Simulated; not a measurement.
**MgB2H8: field gradients at two levels of theory**

Cell: a computed structure from the Materials Project (it need not be an observed phase).

```cif
data_MgB2H8
_symmetry_space_group_name_H-M 'F222'
_symmetry_Int_Tables_number 22
_cell_length_a 10.1383
_cell_length_b 11.1584
_cell_length_c 11.7300
_cell_angle_alpha 90.000
_cell_angle_beta 90.000
_cell_angle_gamma 90.000
loop_
_atom_site_label
_atom_site_type_symbol
_atom_site_symmetry_multiplicity
_atom_site_Wyckoff_symbol
_atom_site_fract_x
_atom_site_fract_y
_atom_site_fract_z
Mg1 Mg 4 c 0.2500 0.2500 0.2500
Mg2 Mg 4 a 0.0000 0.0000 0.0000
B B 16 k 0.3517 0.1124 0.3812
H7 H 16 k 0.3848 0.1473 0.4753
H11 H 16 k 0.4136 0.1714 0.3118
H15 H 16 k 0.3756 0.5077 0.8616
H19 H 16 k 0.7325 0.6237 0.3764
```

One atom of each set is listed; the run and its k-mesh use a cell of 22 atoms with edges of 8.09, 7.75, 7.54 Å.

First run. Method: Kohn–Sham DFT, PBE, plane waves and PAW, scalar-relativistic, 420 eV cutoff, Γ-centred 5×5×5 k-points, Fermi–Dirac smearing 0.02 eV.

```
site  V_zz (10²¹ V/m²)     η
 Mg1              0.53  0.28
 Mg2             -0.63  0.12
   B              0.28  0.40
  H7              1.76  0.22
 H11              1.72  0.25
 H15              1.77  0.21
 H19              1.78  0.22
```

Second run. The same atoms and settings, except that the functional is r2SCAN and the cutoff is 500 eV.

(1) Given the first result, estimate the second.

## Answers

(1) 

```csv
site,V_zz,η,change of V_zz
Mg1,0.53,0.30,0.00
Mg2,-0.65,0.11,-0.02
B,0.24,0.45,-0.04
H7,1.75,0.22,-0.01
H11,1.72,0.25,0.00
H15,1.77,0.21,0.00
H19,1.77,0.22,-0.01
```

The largest change of V_zz is on B, from 0.28 to 0.24. In per cent, |V_zz| changes by 0 to +3 on Mg, 0 on H (all sites that start above 0.5).

The lattice is static: at room temperature BH₄ may turn and average the couplings of its hydrogen.

Timing: of two timed runs behind this (inputs of 22 atoms), the shorter took 44 s of wall time and the longer 89 s, on one thread of Arm Neoverse V2. Launch command: `dft run input.yaml --threads 1 --pin off --max-ram 2560MiB --backend cpu --events-out ev --progress --plain --runs-dir out`. The hosts were shared, so the times are rough. The program was a development build.
